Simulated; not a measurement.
CsAsF₆ (R-3) from a database of computed structures, relaxed with r2SCAN. The symmetry is R-3 (No. 148, trigonal); conventional cell a = 7.700 Å, c = 7.907 Å, 16.92 Å³ an atom. Cs has 12 F at 3.12–3.26 Å; As has 6 F at 1.74 Å; F has 1 As at 1.74 Å and 2 Cs at 3.12–3.26 Å.

```xyz
8
Lattice="3.8501 2.2229 2.6357 -3.8501 2.2229 2.6357 0.0000 -4.4458 2.6357" Properties=species:S:1:pos:R:3 pbc="T T T"
Cs    0.0000    0.0000    3.9535
As    0.0000    0.0000    0.0000
F    -0.3941   -3.0848    3.6478
F    -2.4745    1.8837    3.6478
F    -2.8686   -1.2012    4.2593
F     2.4745   -1.8837    4.2593
F     0.3941    3.0848    4.2593
F     2.8686    1.2012    3.6478
```

The questions ask for values computed with an electronic-structure code on this geometry. Spin-unpolarised throughout; all numbers are computed.

Task: Is there a gap with PBE, and of what kind?

Result: With PBE the valence top lies at L and the conduction bottom at Γ, 5.92 eV higher; the smallest vertical gap, at Γ, is 5.95 eV.

Task: What does r2SCAN give for the gap (6×6×6 mesh)?

Result: With r2SCAN the valence top lies at L and the conduction bottom at Γ, 6.78 eV higher; the smallest vertical gap, at Γ, is 6.81 eV. The gap differs by +0.86 eV from PBE's.

Task: What does HSE06 give for the gap (4×4×4 mesh)?

Result: HSE06 gives an indirect gap of 8.37 eV, from L to Γ; the least direct gap is 8.40 eV at Γ. The gap differs by +2.44 eV from PBE's.

Task: How does the gap change from PBE to PBE0 (4×4×4)?

Result: With PBE0 the valence top lies at L and the conduction bottom at Γ, 9.14 eV higher; the smallest vertical gap, at Γ, is 9.18 eV. The gap differs by +3.22 eV from PBE's.

Spin-orbit coupling is left out.

The meshes of the hybrids are coarse, so their gaps aren't converged to the digits shown.

Wall time of the runs with 8 atoms in the input: PBE band structure, 5.8 s; r2SCAN single point, 12 s; PBE relaxation, 27 s; r2SCAN relaxation, 48 s; HSE06 single point, 1.8 min; PBE0 single point, 1.8 min. They ran on 4 threads of Arm Neoverse V1. Launch command: `dft run input.yaml --threads 4 --pin off --max-ram 5529MiB --backend cpu --events-out ev --progress --plain --runs-dir out`. This isn't a like-for-like benchmark. The hosts were shared, and the program was a development build.
